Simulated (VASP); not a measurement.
Input of a VASP 6.6.1 run:

Contents of INCAR:

```
ALGO = Normal
EDIFF = 1E-8
ENCUT = 520
GGA = PE
ISIF = 2
ISMEAR = -1
LASPH = T
LCHARG = F
LEFG = T
LREAL = F
LWAVE = F
NBANDS = 26
NELM = 80
PREC = Accurate
SIGMA = 0.02
```

File KPOINTS:

```
k-points
0
Gamma
  7 5 5
```

POSCAR

```
BH3
1.0
    4.2905961820      0.0000000000      0.0000000000
    0.0000000000      6.1890635900      0.0000000000
   -2.7669789761      0.0000000000      5.5407877021
B H
4 12
Direct
    0.8575141900      0.4561902300      0.3553762900
    0.1424858100      0.9561902300      0.1446237100
    0.1424858100      0.5438097700      0.6446237100
    0.8575141900      0.0438097700      0.8553762900
    0.6132241000      0.3488219500      0.3286753700
    0.3867759000      0.8488219500      0.1713246300
    0.3867759000      0.6511780500      0.6713246300
    0.6132241000      0.1511780500      0.8286753700
    0.9121887900      0.5047556900      0.1896302900
    0.0878112100      0.0047556900      0.3103697100
    0.0878112100      0.4952443100      0.8103697100
    0.9121887900      0.9952443100      0.6896302900
    0.1411187800      0.3686134900      0.5240503300
    0.8588812200      0.8686134900      0.9759496700
    0.8588812200      0.6313865100      0.4759496700
    0.1411187800      0.1313865100      0.0240503300
```

Potentials or basis: VASP PAW PBE potentials, release 64 (B, H).

Run with:

```sh
$ cat potpaw_PBE.64/B/POTCAR potpaw_PBE.64/H/POTCAR > POTCAR
$ mpirun -np 1 vasp_std > vasp.out
```

Question: Estimate the pressure.

Answer: 1.3 GPa.

Question: What does it give for the band gap on the k mesh?

Answer: 5.26 eV, indirect (least direct gap 5.35 eV).

Question: Predict the largest force.

Answer: 0.139 eV/Å.

Forces in eV/Å, atoms in the order of the input:
```
B    0.036  0.048  0.125
B   -0.036  0.048 -0.125
B   -0.036 -0.048 -0.125
B    0.036 -0.048  0.125
H   -0.106 -0.079 -0.023
H    0.106 -0.079  0.023
H    0.106  0.079  0.023
H   -0.106  0.079 -0.023
H    0.067  0.038 -0.111
H   -0.067  0.038  0.111
H   -0.067 -0.038  0.111
H    0.067 -0.038 -0.111
H    0.042 -0.074  0.012
H   -0.042 -0.074 -0.012
H   -0.042  0.074 -0.012
H    0.042  0.074  0.012
```

Caveat: an odd mesh through Γ misses points on the zone boundary, where band edges often lie.

Run time: the VASP run behind this (16 atoms in its input) took 4 min of wall time on one MPI rank of Intel Xeon Platinum 8259CL (Skylake/Cascade Lake). The host was shared with other jobs, which can slow a run.
